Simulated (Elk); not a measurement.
# Run on SmP (Fm-3m) — spin–orbit coupling with moments along z; Kerr spectrum broadened by 0.3 eV

These are results of DFT, PBE, all-electron APW+lo, Dirac cores, scalar-relativistic bands with second-variational spin-orbit coupling (Elk), not measurements.

Command: `OMP_NUM_THREADS=2 elk`

```
tasks
  0
  15

xctype
  20

rgkmax
  7.5

gmaxvr
  14.0

lmaxapw
  9

lmaxo
  7

lmaxi
  2

nrmtscf
  1.5

nempty
  14

epspot
  1e-06

epsengy
  1e-05

maxscl
  160

lradstp
  4

swidth
  0.0011025

reducebf
  0.5

spinpol
  .true.

cmagz
  .true.

spinorb
  .true.

sppath
  './'

avec
  0.00000000000 5.44241123892 5.44241123892
  5.44241123892 0.00000000000 5.44241123892
  5.44241123892 5.44241123892 0.00000000000

atoms
  2
  'Sm.in'
  1
  0.000000000000 0.000000000000 0.000000000000   0.00000 0.00000 -0.50000
  'P.in'
  1
  0.500000000000 0.500000000000 0.500000000000   0.00000 0.00000 0.50000

ngridk
  8 8 8

wplot
  90 100 1
  0 0.33
```

Muffin-tin radii in the species files: P 2.20, Sm 2.80 bohr, with local orbitals added for P d. Elk works in atomic units; in this build a moment starts against its seed field.

Run 2 in the same folder changes elk.in so:

```diff
 tasks
-  0
+  1
   15
+  120
 
 epspot
-  1e-06
+  0.0001
 
 epsengy
-  1e-05
+  0.001
 
 maxscl
-  160
+  25
 
 ngridk
-  8 8 8
+  11 11 11
```

Run 3 in the same folder changes elk.in so:

```diff
 tasks
-  1
-  15
-  120
+  122
 
 swidth
-  0.0011025
+  0.011025
 
 spinorb
+  .true.
+
+intraband
   .true.
```

LSJ.OUT:

```
Expectation values are computed only over the muffin-tin

Species : 1 (Sm)
 atom : 1
  L :   0.1079987432E-16  0.8172417134E-17  -1.497075691    
  S :   0.6017215829E-19 -0.1037703145E-15   2.632571850    
  J :   0.1086004648E-16 -0.9559789739E-16   1.135496159    

Species : 2 (P)
 atom : 1
  L :  -0.6246180827E-18 -0.3634203681E-19  0.3491764163E-02
  S :   0.4877352948E-20  0.3871055126E-17 -0.9814676710E-01
  J :  -0.6197407297E-18  0.3834713089E-17 -0.9465500293E-01
```

PLASMA_11.OUT:

```
  0.1039446017     : plasma frequency
```

INFO.OUT of the last self-consistent run, last loops:

```


┌─────────────────┐
│ Loop number : 4 │
└─────────────────┘

Energies :
 Fermi                       :     0.23402438267257
 sum of occupied eigenvalues :     -6617.9273694027
 electron kinetic            :      11657.940386042
 core electron kinetic       :      11493.087236614
 Coulomb                     :     -22175.080594029
 Coulomb potential           :     -17936.660081718
 nuclear-nuclear             :     -950.07093537458
 electron-nuclear            :     -24529.868080997
 Hartree                     :      3304.8584223423
 Madelung                    :     -13206.750553170
 xc potential                :     -338.83461491131
 xc effective B-field        :    -0.37303413732034
 external B-field            :      0.0000000000000
 exchange                    :     -255.73868984680
 correlation                 :     -4.0954415718457
 electron entropic           :    -0.86335171163230E-03
 total energy                :     -10776.975202757
 (external B-field energy excluded from total)

Density of states at Fermi energy :    215.3700228
 (states/Hartree/unit cell)

Estimated indirect band gap :   0.2859049813E-04
 from k-point 85 to k-point 136
Estimated direct band gap   :   0.1095781725E-02
 at k-point 61

Charges :
 core                        :    56.00000000
 valence                     :    21.00000000
 interstitial                :    3.556356725
 muffin-tins (core leakage)
  species : 1 (Sm)
   atom 1                    :    60.06410381     (  0.2404070961E-04)
  species : 2 (P)
   atom 1                    :    13.37953947     (  0.3129996154E-03)
 total in muffin-tins        :    73.44364328
 total calculated charge     :    76.99908003
 total charge                :    77.00000000
 error                       :   0.9199722357E-03

Moments :
 interstitial                :   0.2265950841E-02
 muffin-tins
  species : 1 (Sm)
   atom 1                    :    5.265280244
  species : 2 (P)
   atom 1                    :  -0.1962766528
 total in muffin-tins        :    5.069003591
 total moment                :    5.071269542

RMS change in Kohn-Sham potential (target) :   0.4751099529E-04 (  0.1000000000E-03)
Absolute change in total energy (target)   :   0.6600659672E-03 (  0.1000000000E-02)

Convergence targets achieved

┌─────────────────┐
│ Loop number : 5 │
└─────────────────┘

Energies :
 Fermi                       :     0.23404118998405
 sum of occupied eigenvalues :     -6617.9260406093
 electron kinetic            :      11657.941007216
 core electron kinetic       :      11493.086618424
 Coulomb                     :     -22175.081354918
 Coulomb potential           :     -17936.657154364
 nuclear-nuclear             :     -950.07093537458
 electron-nuclear            :     -24529.872550359
 Hartree                     :      3304.8621308163
 Madelung                    :     -13206.752777736
 xc potential                :     -338.83683532713
 xc effective B-field        :    -0.37304601567056
 external B-field            :      0.0000000000000
 exchange                    :     -255.73877767234
 correlation                 :     -4.0954429479154
 electron entropic           :    -0.86308418798412E-03
 total energy                :     -10776.975431406
 (external B-field energy excluded from total)

Density of states at Fermi energy :    215.2926413
 (states/Hartree/unit cell)

Estimated indirect band gap :   0.2936356611E-04
 from k-point 85 to k-point 136
Estimated direct band gap   :   0.1097560992E-02
 at k-point 61

Charges :
 core                        :    56.00000000
 valence                     :    21.00000000
 interstitial                :    3.556330267
 muffin-tins (core leakage)
  species : 1 (Sm)
   atom 1                    :    60.06419906     (  0.2404086070E-04)
  species : 2 (P)
   atom 1                    :    13.37947068     (  0.3130007801E-03)
 total in muffin-tins        :    73.44366973
 total calculated charge     :    76.99908004
 total charge                :    77.00000000
 error                       :   0.9199558445E-03

Moments :
 interstitial                :   0.2128824197E-02
 muffin-tins
  species : 1 (Sm)
   atom 1                    :    5.265319467
  species : 2 (P)
   atom 1                    :  -0.1963342972
 total in muffin-tins        :    5.068985170
 total moment                :    5.071113994

┌──────────────────────────────┐
│ Self-consistent loop stopped │
└──────────────────────────────┘

Warning : core states of species 2 leak from the muffin-tin :   0.3130007801E-03

Wrote STATE.OUT
```

Site moments (μB): Sm1 5.27, P2 -0.20. Cell moment 5.07 μB.

Elk makes no search for lower states. An unnamed-code run of the same cell ends with similar spin moments, but no second code checked the orbital moments or the optical spectrum, which moves with the basis, the empty states and the mesh. Without U a semilocal functional puts the f levels too near the Fermi level, which can change moments and the order of magnetic states; site and cell moments are spin moments. With open f shells a run can end in a state that isn't the lowest. Elk adds the coupling by second variation, which makes splittings of heavy p states low. The state reached may lie above the lowest one, so it isn't offered as the ground state. These are results for the start and cell typed. The real compound can order otherwise, in a larger cell, or not at all, since semilocal functionals at zero temperature often overstate magnetism.

It took 3.5 min on 2 threads of Intel(R) Xeon(R) Platinum 8488C (Sapphire Rapids) (shared host), peak memory 0.23 GiB.
